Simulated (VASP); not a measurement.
# Na2S: relaxation of cell and atoms with PBEsol

Na2S:

```
CELL_PARAMETERS angstrom
0.00000 3.26300 3.26300
3.26300 0.00000 3.26300
3.26300 3.26300 0.00000
ATOMIC_POSITIONS crystal
Na 0.25000 0.25000 0.25000
Na 0.75000 0.75000 0.75000
S 0.00000 0.00000 0.00000
```

```json
{"Program": "VASP 6.6.1", "Task": "relaxation of cell and atoms", "Functional": "PBEsol", "Potentials or basis": "VASP PAW PBE potentials, release 64 (Na_pv, S)", "Cutoff": "600 eV", "k mesh": "8 × 8 × 8", "Occupations": "gaussian, width 0.02 eV", "Spin": "no spin polarisation", "Dipole correction": "no", "Further INCAR settings": "ALGO = Normal; EDIFF = 1e-07; IBRION = 2; EDIFFG = -0.005; NSW = 100; ISIF = 3"}
```

```
Relaxed volume                         : 22.92 Å³/atom
Relaxed cell                           : a = 4.599 Å, b = 4.599 Å, c = 4.599 Å, α = 60.00°, β = 60.00°, γ = 60.00°
Space group after relaxing (to 0.05 Å) : Fm-3m (No. 225)
Energy gained by relaxing              : 0.2 meV/atom
Ionic steps                            : 3
Pressure after relaxing                : 0.0 GPa
Band gap on the k mesh                 : 2.42 eV, direct
```

The path:
| step | energy change (eV) | largest force (eV/Å) | pressure (GPa) | volume (Å³) |
| --- | --- | --- | --- | --- |
| 1 | 0.0000 | 0.0000 | -0.26 | 69.48 |
| 2 | -0.0004 | 0.0000 | -0.11 | 69.11 |
| 3 | -0.0005 | 0.0000 | 0.03 | 68.77 |

Final structure:
```
CELL_PARAMETERS angstrom
0.00000 3.25178 3.25178
3.25178 0.00000 3.25178
3.25178 3.25178 0.00000
ATOMIC_POSITIONS crystal
Na 0.25000 0.25000 0.25000
Na 0.75000 0.75000 0.75000
S 0.00000 0.00000 0.00000
```

Levels at points of the mesh, in eV from the valence-band top:
```
           k point  band 8  band 9  band 10  band 11  band 12  band 13
(0.00, 0.00, 0.00)    0.00    0.00     0.00     2.42     7.72     7.72
(0.50, 0.00, 0.00)   -1.71   -0.14    -0.14     4.78     6.38     7.10
(0.50, 0.50, 0.00)   -1.52   -0.47    -0.47     3.70     6.00     8.54
```

Run time: 38 s on 1 thread of Intel(R) Xeon(R) 6975P-C (Granite Rapids), on a shared host, peak memory 0.24 GiB.

Caveat: the PAW data sets were made with another functional, which shifts forces and pressure a little. A k mesh can miss the band edges.
